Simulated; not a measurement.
## CsH: equation of state with PBEsol

CsH:

```xyz
2
Lattice="0.0000 3.1880 3.1880 3.1880 0.0000 3.1880 3.1880 3.1880 0.0000" Properties=species:S:1:pos:R:3 pbc="T T T"
Cs    0.0000    0.0000    0.0000
H     3.1880    3.1880    3.1880
```

- Program: an electronic-structure code
- Task: equation of state
- Functional: PBEsol
- Potentials or basis: all-electron LAPW, scalar-relativistic
- Basis error allowed: 0.001 eV/atom
- k mesh: 7 × 7 × 7
- Occupations: fermi-dirac, width 0.05 eV
- Spin: no spin polarisation

| Quantity | Value |
| --- | --- |
| Equilibrium volume | 30.58 Å³/atom |
| Bulk modulus | 10.1 GPa |
| Pressure derivative of the bulk modulus | 3.9 |

Energy against volume, from the lowest point:
| volume (Å³/atom) | energy (meV/atom) |
| --- | --- |
| 30.457 | 0.00 |
| 31.105 | 0.26 |
| 31.753 | 1.32 |
| 32.401 | 3.10 |
| 33.049 | 5.53 |
| 33.697 | 8.56 |
| 34.345 | 12.12 |

All runs of the series together: 17 s on 1 thread of AMD EPYC 7R43 64-Core Processor (Zen 3), on a shared host.

Spin-orbit coupling is left out, which matters for the levels of Cs.
